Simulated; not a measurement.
What DFT gives for NaScO2

```
Na Sc O
1.0
     3.18813    0.00000    0.00000
    -1.59407    2.76100    0.00000
     0.00000   -1.84067    5.46124
Na Sc O
1 1 2
Cartesian
  1.5941 -0.9203 2.7306
  0.0000 0.0000 0.0000
  0.0000 0.0000 4.2925
  1.5941 0.9203 1.1687
```

Method: LDA, no spin polarisation; PAW, plane waves to 420 eV, 10×10×10 Γ-centred mesh, fermi-dirac occupations (width 0.0275 eV), atoms fixed.

Band edges: Within 0.7 eV of the edges, the states project mainly on O p (95 %) below the gap and on Sc d (83 %) and O p (12 %) above it.
Contacts: Sc–O at 2.18 Å: least valence density 0.43 e/Å³ and ELF 0.16 there. Na–O at 2.41 Å: least valence density 0.13 e/Å³ and ELF 0.03 there, a closed-shell (ionic or weak) contact. Both are smooth PAW fields, read partly inside the augmentation spheres.
Charges: Bader charges in e: Na +0.84, Sc +1.94, O -1.39. In the mean Sc gives up most and O takes most.
Stress: The pressure is -12.4 GPa (compression positive), so with the atoms held at these fractions the cell would first shrink; the forces are large, so a full relaxation may end otherwise.
Forces: The largest is on O3 (and as large on other atoms): 1.27 eV/Å, components (0.00, 0.00, 1.27). It makes 58° with the line to a nearest neighbour, Sc2 at 2.18 Å.
Formation energy: -3.12 eV an atom against the elements' usual phases (free molecules for gases, crystals otherwise, with no correction for O₂ or N₂), so it is bound against them; other compounds may still compete. Relaxing would lower it.
Electronic structure: The gap is 3.61 eV, indirect (the least direct gap found is 4.28 eV). A semilocal functional usually gives too small a gap.

Origin: a database entry at a rescaled volume. Caveats: atoms or cell far from equilibrium.

Time and hardware: the run behind this (4 atoms in its input) took 25 s on one thread (processor not recorded). The program was a development build.
